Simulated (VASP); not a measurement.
# BaZrO3 (Pm-3m) in VASP: single point with r2SCAN

Aim: the single point of BaZrO3 with r2SCAN.

Program: VASP 6.6.1. These are calculated values, not measurements. Logs are shortened: lines on timing, memory, paths and dates and some standing lists are left out, and cuts for length are marked.

**1. Starting point**

The structure is cubic, space group Pm-3m (No. 221). Conventional cell: a = 4.163 Å, b = 4.163 Å, c = 4.163 Å, α = 90.00°, β = 90.00°, γ = 90.00°. O (site symmetry 4/mmm) has 2 Zr at 2.08 Å as nearest neighbours. Around Ba (site symmetry m-3m) lie 12 O at 2.94 Å. Zr (site symmetry m-3m) is surrounded by 6 O at 2.08 Å.

**2. Single point, r2SCAN**

The input, POSCAR:

```
BaZrO3
1.0
    4.1626767300      0.0000000000      0.0000000000
    0.0000000000      4.1626767300      0.0000000000
    0.0000000000      0.0000000000      4.1626767300
O Ba Zr
3 1 1
Direct
    0.0000000000      0.5000000000      0.5000000000
    0.5000000000      0.0000000000      0.5000000000
    0.5000000000      0.5000000000      0.0000000000
    0.0000000000      0.0000000000      0.0000000000
    0.5000000000      0.5000000000      0.5000000000
```

The input, INCAR.step1:

```
SYSTEM = BaZrO3
PREC     = Accurate       ! precision mode
ENCUT    = 520            ! plane-wave cutoff, eV
ISMEAR   = -5             ! smearing method
SIGMA    = 0.1            ! smearing width, eV
LREAL    = .FALSE.        ! projectors in reciprocal space
LASPH    = .TRUE.         ! aspherical terms in the spheres
NELM     = 100            ! most SCF steps
LMAXMIX  = 4              ! l up to which the mixer works
NBANDS   = 28             ! bands
GGA      = PE             ! functional
ALGO     = Normal         ! electronic algorithm
EDIFF    = 1E-4           ! SCF threshold, eV
LWAVE    = .TRUE.         ! write WAVECAR
LCHARG   = .FALSE.        ! write CHGCAR
```

The input, INCAR.step2:

```
SYSTEM = BaZrO3
PREC     = Accurate       ! precision mode
ENCUT    = 520            ! plane-wave cutoff, eV
EDIFF    = 1E-6           ! SCF threshold, eV
ISMEAR   = -5             ! smearing method
SIGMA    = 0.1            ! smearing width, eV
LREAL    = .FALSE.        ! projectors in reciprocal space
LASPH    = .TRUE.         ! aspherical terms in the spheres
NELM     = 100            ! most SCF steps
ALGO     = Normal         ! electronic algorithm
ISIF     = 2              ! what is computed and relaxed
LWAVE    = .FALSE.        ! write WAVECAR
LCHARG   = .FALSE.        ! write CHGCAR
LMAXMIX  = 4              ! l up to which the mixer works
METAGGA  = R2SCAN         ! meta-GGA
LMIXTAU  = .TRUE.       
LORBIT   = 11             ! projections on sites
NBANDS   = 28             ! bands
ISTART   = 1
```

The input, KPOINTS:

```
regular mesh
0
G
  6 6 6
  0 0 0
```

Potentials or basis: VASP PAW PBE potentials, release 64 (O, Ba_sv, Zr_sv).

Run with:

```sh
$ cat potpaw_PBE.64/O/POTCAR potpaw_PBE.64/Ba_sv/POTCAR potpaw_PBE.64/Zr_sv/POTCAR > POTCAR
$ cp INCAR.step1 INCAR
$ mpirun -np 1 vasp_std > vasp.out
$ cp INCAR.step2 INCAR
$ mpirun -np 1 vasp_std > vasp.out
```

OUTCAR:

```text
SYSTEM = BaZrO3
   PREC = Accurate
   ENCUT = 520
   EDIFF = 1E-6
   ISMEAR = -5
   LREAL = .FALSE.
   LASPH = .TRUE.
   NELM = 100
   ISIF = 2
   METAGGA = R2SCAN
   LORBIT = 11
   ISTART = 1

 ion  position               nearest neighbor table
   1  0.000  0.500  0.500-   5 2.08   5 2.08   4 2.94   4 2.94   4 2.94   4 2.94
   2  0.500  0.000  0.500-   5 2.08   5 2.08   4 2.94   4 2.94   4 2.94   4 2.94
   3  0.500  0.500  0.000-   5 2.08   5 2.08   4 2.94   4 2.94   4 2.94   4 2.94
   4  0.000  0.000  0.000-   1 2.94   2 2.94   3 2.94   1 2.94   2 2.94   1 2.94   3 2.94   1 2.94
                             2 2.94   3 2.94   2 2.94   3 2.94   5 3.60   5 3.60   5 3.60   5 3.60
   5  0.500  0.500  0.500-   1 2.08   2 2.08   3 2.08   3 2.08   2 2.08   1 2.08   4 3.60   4 3.60
                             4 3.60   4 3.60   4 3.60   4 3.60   4 3.60   4 3.60

  LATTYP: Found a simple cubic cell.
 ALAT       =     4.1626767300

  Lattice vectors:

 A1 = (   4.1626767300,   0.0000000000,   0.0000000000)
 A2 = (   0.0000000000,   4.1626767300,   0.0000000000)
 A3 = (   0.0000000000,   0.0000000000,   4.1626767300)

Analysis of symmetry for initial positions (statically):
=====================================================================
 Subroutine PRICEL returns:
 Original cell was already a primitive cell.

 Routine SETGRP: Setting up the symmetry group for a
 simple cubic supercell.

 Subroutine GETGRP returns: Found 48 space group operations
 (whereof 48 operations were pure point group operations)
 out of a pool of 48 trial point group operations.

The static configuration has the point symmetry O_h .

Analysis of symmetry for dynamics (positions and initial velocities):
=====================================================================
 Subroutine PRICEL returns:
 Original cell was already a primitive cell.

 Routine SETGRP: Setting up the symmetry group for a
 simple cubic supercell.

 Subroutine GETGRP returns: Found 48 space group operations
 (whereof 48 operations were pure point group operations)
 out of a pool of 48 trial point group operations.

The dynamic configuration has the point symmetry O_h .

 Subroutine INISYM returns: Found 48 space group operations
 (whereof 48 operations are pure point group operations),
 and found     1 'primitive' translations

----------------------------------------------------------------------------------------

                                     Primitive cell

  volume of cell :      72.1304

  direct lattice vectors                    reciprocal lattice vectors
     4.162676730  0.000000000  0.000000000     0.240230041  0.000000000  0.000000000
     0.000000000  4.162676730  0.000000000     0.000000000  0.240230041  0.000000000
     0.000000000  0.000000000  4.162676730     0.000000000  0.000000000  0.240230041

  length of vectors
     4.162676730  4.162676730  4.162676730     0.240230041  0.240230041  0.240230041

  position of ions in fractional coordinates (direct lattice)
     0.000000000  0.500000000  0.500000000
     0.500000000  0.000000000  0.500000000
     0.500000000  0.500000000  0.000000000
     0.000000000  0.000000000  0.000000000
     0.500000000  0.500000000  0.500000000

  ion indices of the primitive-cell ions
   primitive index   ion index
                 1           1
                 2           2
                 3           3
                 4           4
                 5           5

----------------------------------------------------------------------------------------

 KPOINTS: regular mesh

Automatic generation of k-mesh.
 Grid dimensions read from file:
 generate k-points for:    6    6    6

 Generating k-lattice:

  Cartesian coordinates                     Fractional coordinates (reciprocal lattice)
     0.040038340  0.000000000  0.000000000     0.166666667  0.000000000  0.000000000
     0.000000000  0.040038340  0.000000000     0.000000000  0.166666667  0.000000000
     0.000000000  0.000000000  0.040038340     0.000000000  0.000000000  0.166666667

  Length of vectors
     0.040038340  0.040038340  0.040038340

  Shift w.r.t. Gamma in fractional coordinates (k-lattice)
     0.000000000  0.000000000  0.000000000

 TETIRR: Found    104 inequivalent tetrahedra from     1296

 Subroutine IBZKPT returns following result:
 ===========================================

 Found     20 irreducible k-points:

 Following reciprocal coordinates:
            Coordinates               Weight
  0.000000  0.000000  0.000000      1.000000
  0.166667  0.000000  0.000000      6.000000
  0.333333  0.000000  0.000000      6.000000
  0.500000  0.000000  0.000000      3.000000
  0.166667  0.166667  0.000000     12.000000
  0.333333  0.166667  0.000000     24.000000
[... 12 lines left out ...]
  0.500000  0.500000  0.333333      6.000000
  0.500000  0.500000  0.500000      1.000000
   k-points           NKPTS =     20   k-points in BZ     NKDIM =     20   number of bands    NBANDS=     28
   number of dos      NEDOS =    301   number of ions     NIONS =      5
   total plane-waves  NPLWV =  32768
   dimension x,y,z NGX =    32 NGY =   32 NGZ =   32
   dimension x,y,z NGXF=    64 NGYF=   64 NGZF=   64
   ions per type =               3   1   1
   NGX,Y,Z   is equivalent  to a cutoff of  12.78, 12.78, 12.78 a.u.
   NGXF,Y,Z  is equivalent  to a cutoff of  25.56, 25.56, 25.56 a.u.
 SYSTEM =  BaZrO3
   PREC   = accura    normal or accurate (medium, high low for compatibility)
   ISTART =      1    job   : 0-new  1-cont  2-samecut
   ICHARG =      0    charge: 1-file 2-atom 10-const
   ISPIN  =      1    spin polarized calculation?
   LNONCOLLINEAR =      F non collinear calculations
   LSORBIT =      F    spin-orbit coupling
   LASPH  =      T    aspherical Exc in radial PAW
   ENCUT  =  520.0 eV  38.22 Ry    6.18 a.u.   7.74  7.74  7.74*2*pi/ulx,y,z
   NELM   =    100;   NELMIN=  2; NELMDL=  0     # of ELM steps
   EDIFF  = 0.1E-05   stopping-criterion for ELM
   LREAL  =      F    real-space projection
   EDIFFG = 0.1E-04   stopping-criterion for IOM
   NSW    =      0    number of steps for IOM
   IBRION =     -1    ionic relax: 0-MD 1-quasi-New 2-CG
   NFREE  =      0    steps in history (QN), initial steepest desc. (CG)
   ISIF   =      2    stress and relaxation
   ISYM   =      2    0-nonsym 1-usesym 2-fastsym
   POTIM  = 0.5000    time-step for ionic-motion
   TEBEG  =    0.0;   TEEND  =   0.0 temperature during run
   PSTRESS=    0.0 pullay stress
   NELECT =      40.0000    total number of electrons
   NUPDOWN=      -1.0000    fix difference up-down
   EMIN   =  10.00;   EMAX   =-10.00  energy-range for DOS
   EFERMI =   0.00;   METHOD = LEGACY
   ISMEAR =    -5;   SIGMA  =   0.10  broadening in eV -4-tet -1-fermi 0-gaus
   EFERMI_NEDOS =   21; number of points for ismear=-14 and -15
   IALGO  =     38    algorithm
   IMIX   =      4    mixing-type and parameters
     AMIX     =   0.40;   BMIX     =  1.00
     AMIX_MAG =   1.60;   BMIX_MAG =  1.00
  volume/ion in A,a.u.               =      14.43        97.35
  Fermi-wavevector in a.u.,A,eV,Ry     =   1.345000  2.541681 24.613263  1.809024
  Thomas-Fermi vector in A             =   2.472948
   LORBIT       =     11    0 simple, 1 ext, 2 COOP (PROOUT), +10 PAW based schemes
   METAGGA = R2SCAN    functional components
   LHFCALC =     F    Hartree Fock is set to
   AEXX    =    0.0000 exact exchange contribution
   IVDW    =     0    specifies the selected vdW correction
   LEPSILON=     F    determine dielectric tensor
   LRPA    =     F    only Hartree local field effects (RPA)
 non-spin polarized calculation
 Fermi weights with tetrahedron method with Bloechl corrections
  energy-cutoff  :      520.00
  volume of cell :       72.13
 maximum number of plane-waves:      1980
 NGX is ok and might be reduce to    32
   NGX = 15   NGY = 15   NGZ = 15

 number of electron      40.0000011 magnetization

 Free energy of the ion-electron system (eV)
  ---------------------------------------------------
  ext. energy  EPLUGINS =         0.00000000
  ---------------------------------------------------
  free energy    TOTEN  =       -85.05212004 eV

  energy without entropy =      -85.05212004  energy(sigma->0) =      -85.05212004

 E-fermi :   3.7839     XC(G=0): -11.5033

 val. band max:        3.6323765988   @ k =   0.5000   0.5000   0.5000
 cond. band min:       7.3853403521   @ k =   0.0000   0.0000   0.0000
 fundamental gap:      3.7529637532
 Fermi energy:         3.7838634054

 k-point     1 :       0.0000    0.0000    0.0000
  band No.  band energies     occupation
      1     -44.7408      2.00000
      2     -22.3021      2.00000
      3     -22.2140      2.00000
      4     -22.2140      2.00000
      5     -22.2140      2.00000
      6     -13.7436      2.00000
[... 20 lines left out ...]
     27      11.8369      0.00000
     28      11.8369      0.00000

 k-point     2 :       0.1667    0.0000    0.0000
  band No.  band energies     occupation
      1     -44.7397      2.00000
      2     -22.4238      2.00000
      3     -22.2121      2.00000
      4     -22.2121      2.00000
      5     -22.1562      2.00000
      6     -13.7577      2.00000
[... 20 lines left out ...]
     27      11.8391      0.00000
     28      12.5722      0.00000

 k-point     3 :       0.3333    0.0000    0.0000
  band No.  band energies     occupation
      1     -44.7375      2.00000
      2     -22.5972      2.00000
      3     -22.2081      2.00000
      4     -22.2081      2.00000
      5     -22.1022      2.00000
      6     -13.8743      2.00000
[... 20 lines left out ...]
     27      11.9678      0.00000
     28      12.5228      0.00000

 k-point     4 :       0.5000    0.0000    0.0000
  band No.  band energies     occupation
      1     -44.7365      2.00000
      2     -22.6744      2.00000
      3     -22.2062      2.00000
      4     -22.2062      2.00000
      5     -22.0809      2.00000
      6     -13.9371      2.00000
[... 454 lines left out ...]
     27      12.6197      0.00000
     28      13.3241      0.00000

 k-point    19 :       0.5000    0.5000    0.3333
  band No.  band energies     occupation
      1     -44.7290      2.00000
      2     -22.5167      2.00000
      3     -22.5167      2.00000
      4     -22.4392      2.00000
      5     -22.1614      2.00000
      6     -12.7557      2.00000
[... 20 lines left out ...]
     27      12.8898      0.00000
     28      13.6451      0.00000

 k-point    20 :       0.5000    0.5000    0.5000
  band No.  band energies     occupation
      1     -44.7279      2.00000
      2     -22.5139      2.00000
      3     -22.5139      2.00000
      4     -22.5139      2.00000
      5     -22.1512      2.00000
      6     -12.4391      2.00000
[... 20 lines left out ...]
     27      13.5155      0.00000
     28      13.5155      0.00000

------------------------ aborting loop because EDIFF is reached ----------------------------------------

  FORCE on cell =-STRESS in cart. coord.  units (eV):
  Direction    XX          YY          ZZ          XY          YZ          ZX
  --------------------------------------------------------------------------------------
  -------------------------------------------------------------------------------------
  Total        2.9162005      2.9162005      2.9162005      0.0000000      0.0000000      0.0000000
  in kB       64.7753716     64.7753716     64.7753716      0.0000000      0.0000000      0.0000000
  external PRESSURE =      64.7753716 kB  Pullay stress =       0.0000000 kB

 VOLUME and BASIS-vectors are now :
 -----------------------------------------------------------------------------
  energy-cutoff  :      520.00
  volume of cell :       72.13
      direct lattice vectors                 reciprocal lattice vectors
     4.162676730  0.000000000  0.000000000     0.240230041  0.000000000  0.000000000
     0.000000000  4.162676730  0.000000000     0.000000000  0.240230041  0.000000000
     0.000000000  0.000000000  4.162676730     0.000000000  0.000000000  0.240230041

 POSITION                                       TOTAL-FORCE (eV/Angst)
 -----------------------------------------------------------------------------------
      0.00000      2.08134      2.08134         0.000000      0.000000      0.000000
      2.08134      0.00000      2.08134         0.000000      0.000000      0.000000
      2.08134      2.08134      0.00000         0.000000      0.000000      0.000000
      0.00000      0.00000      0.00000         0.000000      0.000000      0.000000
      2.08134      2.08134      2.08134         0.000000      0.000000      0.000000
 -----------------------------------------------------------------------------------
    total drift:                                0.000000     -0.000000     -0.000000

  FREE ENERGIE OF THE ION-ELECTRON SYSTEM (eV)
  ---------------------------------------------------
  free  energy   TOTEN  =       -85.0521200417 eV

  energy  without entropy=      -85.0521200417  energy(sigma->0) =      -85.05212004

 total charge

# of ion       s       p       d       tot
------------------------------------------
    1        1.566   3.528   0.000   5.094
    2        1.566   3.528   0.000   5.094
    3        1.566   3.528   0.000   5.094
    4        2.013   5.651   0.259   7.923
    5        2.198   6.094   1.391   9.682
--------------------------------------------------
tot          8.910  22.328   1.650  32.887
```

It took 72 s on 1 thread of AMD EPYC 9R45 (Zen 5), shared host; peak memory 0.18 GiB.

Results:

| Property | Result |
| --- | --- |
| Free energy | -85.0521 eV |
| Pressure | 6.5 GPa |
| Band gap on the k mesh | 3.75 eV, indirect (least direct gap 3.97 eV) |
| Valence electrons inside the program's atomic spheres | O 5.09; Ba 7.92; Zr 9.68 |

Caveat: the PAW data sets were made with another functional, which shifts forces and pressure a little; spin-orbit coupling is left out, which moves the levels of the heavy elements. A k mesh can miss the band edges.
